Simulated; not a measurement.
# LaBi: one input, then a changed one

The cell is COD entry 9008657, as deposited and not checked against the literature; nothing was relaxed. It differs from other determinations. The listed cell was then made from it by scaling, straining or moving an atom.

First run: DFT, PBE, all-electron LAPW, scalar-relativistic.

Command: `dft run input.yaml --threads 1 --pin off --max-ram 2048MiB --backend cpu --events-out ev --progress --plain --runs-dir out` The run took 43 s on 1 thread of Arm Neoverse V2, with other jobs on the host, peak memory 0.61 GiB.

```yaml
crystal:
  lattice:
    - [0.0, 3.3158257276, 3.21685]
    - [3.3158257276, 0.0, 3.21685]
    - [3.3158257276, 3.3158257276, 0.0]
  atoms:
    - { symbol: La, position: [0.0, 0.0, 0.0] }
    - { symbol: Bi, position: [0.5, 0.5, 0.5] }
kpoints:
  mp_grid: { grid: [10, 10, 10] }
scf:
  occupations: { method: fermi_dirac, width: 0.03 }
hamiltonian:
  xc: pbe
  pseudopotentials: { kind: all_electron, lapw: { basis_error: 0.00025 } }
output:
  forces: true
  stress: true
  eigenvalues: true
```

Result: converged; pressure 2.42 GPa; no gap on the k mesh; 10 SCF iterations.

No spin–orbit coupling, which matters for the heavy atoms here.

The input is then changed:

```diff
@@ -14,4 +14,5 @@
   xc: pbe
   pseudopotentials: { kind: all_electron, lapw: { basis_error: 0.00025 } }
+  dispersion: d3bj
 output:
   forces: true
```

Question: What does the second run give?

Answer: It converged; pressure 0.36 GPa; no gap on the k mesh; 10 SCF iterations.
